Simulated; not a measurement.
# CuAgS: the cost of one run

Method: DFT, r2SCAN, collinear spin, plane waves, PAW.

**1. Geometry**

The structure is orthorhombic, space group Cmc2_1 (No. 36). The conventional cell has a = 4.082 Å, b = 6.654 Å, c = 8.012 Å, α = 90.00°, β = 90.00°, γ = 90.00°. Cu (site symmetry m) is surrounded by 3 S at 2.26 to 2.35 Å. Around Ag (site symmetry m) lie 2 S at 2.45 to 2.47 Å. Around S (site symmetry m) lie 3 Cu at 2.26 to 2.35 Å and 2 Ag at 2.45 to 2.47 Å.

Structure file:

```
Cu Ag S
1.0
     2.04088    3.32705   -8.01167
     2.04088   -3.32705    0.00000
     2.04088    3.32705    8.01167
Cu Ag S
4 4 4
Cartesian
  2.0409 -0.4472 1.9917
  4.0818 2.8799 1.9917
  2.0409 0.4472 -2.0141
  4.0818 3.7742 -2.0141
  2.0409 3.2938 4.0058
  2.0409 3.2938 -4.0058
  2.0409 -3.2938 0.0000
  4.0818 0.0333 0.0000
  2.0409 1.9024 1.9901
  2.0409 1.9024 -6.0216
  4.0818 1.4246 5.9959
  4.0818 1.4246 -2.0157
```

Its first density is an earlier solution for the same cell, read from a checkpoint. That solution has no atom with a moment over 0.3 μB. It was the lowest of 2 states met in 6 starts.

**2. The run**

The input, input.yaml:

```yaml
crystal:
  lattice:
    - [2.04087969, 3.32705123, -8.01167209]
    - [2.04087969, -3.32705123, 0.0]
    - [2.04087969, 3.32705123, 8.01167209]
  atoms:
    - { symbol: Cu, position: [0.0921, 0.5672, 0.3407] }
    - { symbol: Cu, position: [0.5921, 0.5672, 0.8407] }
    - { symbol: Cu, position: [0.4093, 0.4328, 0.1579] }
    - { symbol: Cu, position: [0.9093, 0.4328, 0.6579] }
    - { symbol: Ag, position: [0.2475, 0.005, 0.7475] }
    - { symbol: Ag, position: [0.7475, 0.005, 0.2475] }
    - { symbol: Ag, position: [0.0025, 0.995, 0.0025] }
    - { symbol: Ag, position: [0.5025, 0.995, 0.5025] }
    - { symbol: S, position: [0.26875, 0.2141, 0.51715] }
    - { symbol: S, position: [0.76875, 0.2141, 0.01715] }
    - { symbol: S, position: [0.23285, 0.7859, 0.98125] }
    - { symbol: S, position: [0.73285, 0.7859, 0.48125] }
kpoints:
  mp_grid: { grid: [3, 5, 3], shift: [0.0, 0.0, 0.0] }
  band_path:
    path:
      - [0.0, 0.0, 0.0]
      - [0.5, 0.0, 0.5]
      - [0.0, 0.0, 1.0]
      - [-0.5, 0.0, 0.5]
      - [0.0, -0.5, 1.0]
    npoints: 13
magnetization:
  spin_polarized: true
scf:
  occupations: { method: fermi_dirac }
  lower_state_search: "off"
  max_iter: 200
hamiltonian:
  pseudopotentials: { kind: paw }
  xc: r2scan
basis:
  ecutwfc: 500
  fft_grid_basis: typed
output:
  forces: true
  stress: true
  eigenvalues: true
  bader: true
  populations: true
  elf: true
  write_potential: true
  volumetric_format: npy
  dos:
    e_range: [-12, 8]
    de: 0.05
    projected: { site_lists: { Ag: [Ag], Cu: [Cu], S: [S] } }
checkpoint:
  read: saved_state
```

What time and memory should one allow on 2 threads of an x86-64 CPU, shared host?

About 2 min, with a peak of 2.5 GiB.
